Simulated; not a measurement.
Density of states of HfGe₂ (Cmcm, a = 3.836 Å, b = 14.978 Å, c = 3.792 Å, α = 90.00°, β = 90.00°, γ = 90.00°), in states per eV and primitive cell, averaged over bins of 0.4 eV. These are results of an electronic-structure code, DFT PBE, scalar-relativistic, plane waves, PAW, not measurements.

Cutoff 420 eV; k points 10×10×10 on the computed 6-atom cell (Γ-centred); Gaussian smearing, width 0.10 eV; no spin polarisation.

The cell is relaxed at this level. The states (both spins) are summed by tetrahedra on a 15×15×15 mesh at the self-consistent density. Energies are bin centres; the table starts no lower than −8 eV and ends at 6 eV, or lower where the solved bands end.

It is a metal at this level.

```tsv
E − E_F (eV)	total	Hf 5d	Ge 4p	Ge 4s	Hf 6s
-7.85	1.70	0.32	0.30	1.01	0.04
-7.45	1.18	0.21	0.23	0.70	0.04
-7.05	0.99	0.14	0.24	0.56	0.03
-6.65	0.48	0.06	0.13	0.27	0.01
-6.25	0.32	0.05	0.11	0.14	0.01
-5.85	1.00	0.15	0.56	0.17	0.10
-5.45	1.87	0.30	1.15	0.20	0.17
-5.05	2.01	0.34	1.27	0.21	0.15
-4.65	2.03	0.38	1.26	0.22	0.12
-4.25	2.27	0.48	1.43	0.18	0.14
-3.85	2.54	0.53	1.63	0.19	0.13
-3.45	2.91	0.66	1.92	0.19	0.07
-3.05	4.50	1.27	2.88	0.20	0.05
-2.65	4.78	1.73	2.76	0.16	0.04
-2.25	4.38	1.88	2.29	0.11	0.03
-1.85	4.19	1.98	1.97	0.15	0.02
-1.45	2.76	1.37	1.21	0.12	0.01
-1.05	2.13	1.12	0.86	0.10	0.01
-0.65	1.56	0.84	0.59	0.08	0.01
-0.25	1.32	0.66	0.50	0.12	0.01
0.15	2.00	0.92	0.77	0.21	0.04
0.55	2.45	1.17	0.92	0.22	0.06
0.95	2.95	1.65	0.83	0.26	0.10
1.35	3.83	2.03	0.95	0.40	0.26
1.75	4.34	2.26	1.05	0.56	0.24
2.15	4.73	2.61	1.09	0.49	0.29
2.55	5.33	3.02	1.17	0.45	0.41
2.95	5.75	3.50	1.11	0.53	0.32
3.35	4.75	2.59	1.09	0.49	0.29
3.75	4.67	2.28	1.22	0.44	0.40
4.15	4.57	1.86	1.53	0.31	0.51
4.55	4.14	1.45	1.55	0.26	0.44
4.95	3.75	1.17	1.59	0.19	0.32
5.35	4.00	1.26	1.77	0.22	0.23
```

The columns after the total are the main Löwdin projections on the occupied valence shells of the potentials; 1 other is left out. The rest of the total lies in those, in shells that are empty in the free atom, which aren't projected, and between the atoms.

Spin-orbit coupling is left out, which matters for the bands of heavy elements.

Cost: 1 run of about 10 core-minutes, on Arm Neoverse N1 (shared hosts).